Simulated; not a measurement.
# Rb2WS4 — 33S NMR of the central transition

Cell: a structure deposited in the COD whose atoms were relaxed with PBE, the cell held.

```cif
data_Rb2WS4
_symmetry_space_group_name_H-M 'Pnma'
_symmetry_Int_Tables_number 62
_cell_length_a 9.6254
_cell_length_b 7.0218
_cell_length_c 12.3761
_cell_angle_alpha 90.000
_cell_angle_beta 90.000
_cell_angle_gamma 90.000
loop_
_atom_site_label
_atom_site_type_symbol
_atom_site_symmetry_multiplicity
_atom_site_Wyckoff_symbol
_atom_site_fract_x
_atom_site_fract_y
_atom_site_fract_z
Rb1 Rb 4 c 0.4593 0.2500 0.1656
Rb5 Rb 4 c 0.6592 0.2500 0.6083
W W 4 c 0.2480 0.2500 0.5733
S13 S 4 c 0.2877 0.2500 0.3983
S17 S 8 d 0.3448 0.9967 0.6451
S25 S 4 c 0.0225 0.2500 0.6078
```

One atom of each set is listed.

The numbers come from a DFT calculation (PBE, plane waves and PAW, scalar-relativistic, 420 eV cutoff, Γ-centred 3×4×3 k-points, Fermi–Dirac smearing 0.02 eV).

33S has I = 3/2 and Q = -69.40 mb (Pyykkö 2018); at 11.7 T its Larmor frequency is ν₀ = 38.3 MHz. Only the quadrupole interaction is simulated: positions count from each site's isotropic chemical shift, and J coupling is left out, as are shift anisotropy and dipolar coupling, which fast spinning averages.

Q: Give C_Q, η, the quadrupolar product P_Q = |C_Q|(1 + η²/3)^½, the second-order isotropic shift and the breadth of the pattern (fast magic-angle spinning) for each S site.

A: 

```json
{"site": "S13", "first shell": "1 W at 2.20 Å; also 2 Rb at 3.26–3.32 Å", "C_Q (MHz)": "-1.50", "η": "0.21", "P_Q (MHz)": "1.51", "δ_QIS (ppm)": "-38.8", "breadth (kHz)": "3.36"}
{"site": "S17", "first shell": "1 W at 2.20 Å", "C_Q (MHz)": "-0.471", "η": "0.89", "P_Q (MHz)": "0.530", "δ_QIS (ppm)": "-4.79", "breadth (kHz)": "0.410"}
{"site": "S25", "first shell": "1 W at 2.21 Å", "C_Q (MHz)": "-1.51", "η": "0.15", "P_Q (MHz)": "1.52", "δ_QIS (ppm)": "-39.2", "breadth (kHz)": "3.35"}
```

δ_QIS = −(ν_Q²/30ν₀²)[I(I+1) − 3/4](1 + η²/3) × 10⁶ ppm with ν_Q = 3|C_Q|/[2I(2I−1)]; it falls as 1/B₀² in ppm, and the breadth as 1/B₀ in kHz.

At S25 V_zz points along its bond to W (within 6°).

Without spin–orbit coupling the gradients at and beside W can be off by some per cent, at some sites by more.

The run behind this (28 atoms in its input) took 4 min of wall time on one thread of Intel Xeon Platinum 8259CL (Skylake/Cascade Lake). Launch command: `dft run input.yaml --threads 1 --pin off --max-ram 3072MiB --backend cpu --events-out ev --progress --plain --runs-dir out`. The host was shared, and the program was a development build.
